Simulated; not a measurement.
# Ti5Si3, one structure, two calculations

Cell: an entry of the Crystallography Open Database (COD), ions relaxed with PBE at fixed cell.

Space group P6_3/mcm (No. 193); a = 7.4650, c = 5.1620 Å, γ = 120.00°.

| site | Wyckoff | site symmetry | x | y | z |
| --- | --- | --- | --- | --- | --- |
| Ti1 | 4d | 3.2 | 0.3333 | 0.6667 | 0.0000 |
| Ti5 | 6g | m2m | 0.2507 | 0.0000 | 0.2500 |
| Si | 6g | m2m | 0.6083 | 0.0000 | 0.2500 |

One atom of each set is listed.

First run. All values are calculated (DFT, PBE, plane waves and PAW, scalar-relativistic, 420 eV cutoff, Γ-centred 6×6×7 k-points, Fermi–Dirac smearing 0.05 eV), not measured.

```
site  V_zz (10²¹ V/m²)     η
 Ti1             -1.25  0.00
 Ti5             -3.79  0.21
  Si              3.28  0.62
```

Second run. The same atoms and settings, except that the functional is PBEsol.

(1) Given the first result, estimate the second.

Results:

(1) 

```tsv
site	V_zz	η	change of V_zz
Ti1	-1.22	0.00	+0.03
Ti5	-3.70	0.23	+0.09
Si	3.26	0.62	-0.02
```

The largest change of V_zz is on Ti5, from -3.79 to -3.70. In per cent, |V_zz| changes by -2 on Ti, -1 on Si (all sites that start above 2).

With no gap above 0.1 eV, as in a metal, the gradients converge slowly in k; expect changes of a tenth or more on a denser mesh.
For the second run: At this cell the principal stresses reach 6 GPa in size with PBEsol, which can matter for small gradients.

Time and hardware: of two timed runs behind this (inputs of 16 atoms), the shorter took 5.7 s of wall time and the longer 17 s, on 4 threads of AMD EPYC 9R45 (Zen 5). Launch command: `dft run input.yaml --threads 4 --pin off --max-ram 8192MiB --backend cpu --events-out ev --progress --plain --runs-dir out`. The hosts were shared, and the program was a development build.
